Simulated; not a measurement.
ThGe2: single point, PBE (computed with an electronic-structure code, plane waves, PAW)

Command:

```bash
dft run input.yaml --threads 8 --pin off --max-ram 12288MiB --backend cpu --events-out ev --progress --plain --runs-dir out
```

Input file:

```yaml
crystal:
  lattice:
    - [2.0319239246, -8.3529522675, 0.0]
    - [2.0319239246, 8.3529522675, 0.0]
    - [0.0, 0.0, 4.1743328696]
  atoms:
    - { symbol: Ge, position: [0.2984726965, 0.7015273035, 0.5] }
    - { symbol: Ge, position: [0.7015273035, 0.2984726965, 0.5] }
    - { symbol: Ge, position: [0.5, 0.5, 0.0] }
    - { symbol: Ge, position: [0.0, 0.0, 0.5] }
    - { symbol: Th, position: [0.1378330129, 0.8621669871, 0.0] }
    - { symbol: Th, position: [0.8621669871, 0.1378330129, 0.0] }
basis:
  ecutwfc: 420
  ecutrho_ratio: 4
kpoints:
  mp_grid: { grid: [4, 4, 4] }
hamiltonian:
  xc: pbe
scf:
  occupations: { method: gaussian, width: 0.05 }
  n_extra_bands: 30
output:
  forces: true
  stress: true
  eigenvalues: true
  populations: true
  hubbard: { sites: [{ species: Th, l: f }] }
  dos: { projected: true, de: 0.02 }
  write_density: true
  write_potential: true
  elf: true
  volumetric_format: npy
```

Q: What does this run give?

A: gap on the mesh zero (metallic on this mesh); pressure -0.1 GPa.

Output (shortened):

```
Th: projections on atomic orbitals take those of the free atom [Xe 4f14 5d10] 5f0 6s2 6p6 6d2 7s2, of charge +0.00 (hamiltonian.pseudopotentials.projection_atoms); the dataset's partial waves leave at most 9.8e-5 of an orbital's norm unspanned inside its sphere
scf.n_extra_bands = 30 over 40 filled bands (N_el = 80.0): the run solves 70 bands
Engine: dft, aarch64-unknown-linux-gnu
Crystal: 6 atoms, lattice volume = 141.698 Å³
Basis set: ecut = 420 eV, 2769 PW (Γ), FFT grids on a1+a2, a2, a3, exchange–correlation on 60×120×60 points (8 copies of the dense FFT grid, shifted against one another)
Bands: 70, of which v1, the nominal top of the filled ones, is band 40 counted from 1 (39 counted from 0)
[…]
Fermi energy:    12.689045 eV
--- Forces (eV/Å), atoms counted from 1 ---
  atom   1  Ge     0.00000000    -0.01891107     0.00000000
  atom   2  Ge     0.00000000     0.01891107     0.00000000
  atom   3  Ge     0.00000000     0.00000000     0.00000000
  atom   4  Ge     0.00000000     0.00000000     0.00000000
  atom   5  Th     0.00000000    -0.09486968     0.00000000
  atom   6  Th     0.00000000     0.09486968     0.00000000
--- Stress (GPa, compression-positive) ---
        0.318595       0.000000       0.000000
        0.000000      -1.286008       0.000000
        0.000000       0.000000       0.665695
  P = ⅓ Tr σ = -0.1006 GPa (-1.006 kbar)
--- Löwdin populations: 6 sites ---
  site symbol       q [e]
     0     Ge     14.1099
     1     Ge     14.1099
     2     Ge     14.0460
     3     Ge     14.0314
     4     Th     11.7944
     5     Th     11.7944
  spilling = 0.001426 (of n_electrons = 80.000000)
--- Occupation matrices: 2 shells (Löwdin-built; ε = 2.00e-2, provisional) ---
  Th4 f_5F: site group C2v (mm2)
  Th4 f_5F -      Tr n = 0.2672  λ = 0.018 0.026 0.036 0.036 0.042 0.051 0.058  [7× z3 0.14 A1(0.29)]
  Th5 f_5F: site group C2v (mm2)
  Th5 f_5F -      Tr n = 0.2672  λ = 0.018 0.026 0.036 0.036 0.042 0.051 0.058  [7× z3 0.14 A1(0.29)]
  Tr n, λ and their labels are of the run-group-symmetrised matrices; stabiliser: 16 of 16 elements of G0×{1,Θ} (closed), max defect 5.4e-17 at τ = 4.2e-3
```

Time: 2.6 s on 8 threads of Arm Neoverse V1, with other jobs on the host, peak memory 0.8 GiB.

Caveats: its cell was relaxed in this study with PBE, without a dispersion term; spin–orbit coupling is left out; the structure was taken from the Materials Project database, whose cells are computed, and wasn't matched to a measured crystal.
